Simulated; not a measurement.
Crystal: EuFe2As2.

```
Eu As Fe
1.0
    -1.95310    1.95310    6.06235
     1.95310   -1.95310    6.06235
     1.95310    1.95310   -6.06235
Eu As Fe
1 2 2
Direct
  0.00000 0.00000 0.00000
  0.63750 0.63750 0.00000
  0.36250 0.36250 0.00000
  0.75000 0.25000 0.50000
  0.25000 0.75000 0.50000
```

Base run:

| Item | Value |
| --- | --- |
| Program | unnamed code |
| Functional | r2SCAN |
| Potentials or basis | built-in PAW |
| Cutoff | 500 eV |
| Density cutoff | 2000 eV |
| k mesh | 7 × 7 × 7 |
| Occupations | fermi-dirac, width 0.05 eV |
| Spin | non-collinear spin, ferromagnetic start, spin-orbit coupling |
| Starting moments | [[0.0, 0.0, 7.0], [0.0, 0.0, 0.0], [0.0, 0.0, 0.0], [0.0, 0.0, 3.0], [0.0, 0.0, 3.0]] μB |

Its results: band gap on the k mesh none (metal or under the smearing width); pressure 1.4 GPa; net moment 12.31 μB per cell; largest force 1.238 eV/Å.

**Question.** The run is repeated on the same cell with these changes: functional from r2SCAN to PBEsol; cutoff from 500 eV to 420 eV; density cutoff from 2000 eV to 1680 eV; moments at the start from [0.0, 0.0, 7.0, 0.0, 0.0, 0.0, 0.0, 0.0, to [4.04, 4.04, 4.04, 0.0, 0.0, 0.0, 0.0, 0. What comes out?

**Answer.** Band gap on the k mesh none (metal or under the smearing width); pressure -11.1 GPa; net moment 8.24 μB per cell; largest force 0.973 eV/Å.

Caveats: without U or exact exchange the f levels are misplaced, which can close gaps and shift moments and volumes; only a ferromagnetic start was run, and an antiferromagnetic order may lie lower in energy; the PAW data sets come from PBE, with cores solved anew for the run's functional, which leaves a small shift of forces and pressure; the magnetic or orbital state may not be the lowest (some runs); forces of over 1 eV/Å show positions far from the minimum, so gaps and moduli don't describe the material at rest (some runs).

Not every run made on this cell is shown here.

Wall time of the runs with 5 atoms in the input: r2SCAN band structure with spin-orbit coupling, 3.3 min on 2 threads of AMD EPYC 9R45 (Zen 5); PBEsol band structure with spin-orbit coupling, 8.9 min on 2 threads of Intel Xeon 6975P-C (Granite Rapids). Launch command: `dft run input.yaml --threads 2 --pin off --max-ram 5632MiB --backend cpu --events-out ev --progress --plain --runs-dir out`. The times give a sense of scale, and aren't a controlled comparison. The hosts were shared with other jobs. The program was a development build.
